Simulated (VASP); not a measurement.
A run of VASP 6.6.1:

Contents of INCAR:

```
SYSTEM = Al16PO23
  PREC = Accurate
  ENCUT = 520
  EDIFF = 1E-7
  ISMEAR = -1
  SIGMA = 0.01
  LREAL = Auto
  LASPH = .True.
  NELM = 100
  ALGO = Fast
  ISIF = 2
  LWAVE = .False.
  LCHARG = .False.
  GGA = PE
  NELECT = 192.0
  NBANDS = 122
```

Contents of KPOINTS:

```
regular mesh
0
Gamma
  3 3 3
  0 0 0
```

The input POSCAR:

```
Al16PO23
1.0
   -4.7605000000     -2.7484759565      4.3318666667
    4.7605000000     -2.7484759565      4.3318666667
    0.0000000000      5.4969519129      4.3318666667
Al P O
16 1 23
Direct
    0.3521600000      0.3521600000      0.3521600000
    0.8521600000      0.8521600000      0.3521600000
    0.8521600000      0.3521600000      0.8521600000
    0.3521600000      0.8521600000      0.8521600000
    0.1478400000      0.1478400000      0.1478400000
    0.6478400000      0.6478400000      0.1478400000
    0.6478400000      0.1478400000      0.6478400000
    0.1478400000      0.6478400000      0.6478400000
    0.6478400000      0.6478400000      0.6478400000
    0.1478400000      0.1478400000      0.6478400000
    0.1478400000      0.6478400000      0.1478400000
    0.6478400000      0.1478400000      0.1478400000
    0.8521600000      0.8521600000      0.8521600000
    0.3521600000      0.3521600000      0.8521600000
    0.3521600000      0.8521600000      0.3521600000
    0.8521600000      0.3521600000      0.3521600000
    0.5966600000      0.4033400000      0.7500000000
    0.0966600000      0.9033400000      0.7500000000
    0.0966600000      0.4033400000      0.2500000000
    0.5966600000      0.9033400000      0.2500000000
    0.7500000000      0.5966600000      0.4033400000
    0.2500000000      0.0966600000      0.4033400000
    0.2500000000      0.5966600000      0.9033400000
    0.7500000000      0.0966600000      0.9033400000
    0.4033400000      0.7500000000      0.5966600000
    0.9033400000      0.2500000000      0.5966600000
    0.9033400000      0.7500000000      0.0966600000
    0.4033400000      0.2500000000      0.0966600000
    0.4033400000      0.5966600000      0.2500000000
    0.9033400000      0.0966600000      0.2500000000
    0.9033400000      0.5966600000      0.7500000000
    0.4033400000      0.0966600000      0.7500000000
    0.2500000000      0.4033400000      0.5966600000
    0.7500000000      0.9033400000      0.5966600000
    0.7500000000      0.4033400000      0.0966600000
    0.2500000000      0.9033400000      0.0966600000
    0.5966600000      0.2500000000      0.4033400000
    0.0966600000      0.7500000000      0.4033400000
    0.0966600000      0.2500000000      0.9033400000
    0.5966600000      0.7500000000      0.9033400000
```

Potentials or basis: VASP PAW PBE potentials, release 64 (Al, P, O).

Command:

```bash
$ cat potpaw_PBE.64/Al/POTCAR potpaw_PBE.64/P/POTCAR potpaw_PBE.64/O/POTCAR > POTCAR
$ mpirun -np 1 vasp_std > vasp.out
```

Hardware: 1 thread of Intel(R) Xeon(R) 6975P-C (Granite Rapids), on a shared host.

Q: How long does it take, and how much memory?

A: Wall time 5 min on 1 thread of Intel(R) Xeon(R) 6975P-C (Granite Rapids), on a shared host, peak memory 0.54 GiB. Counts: scf iterations 19, k points 10.
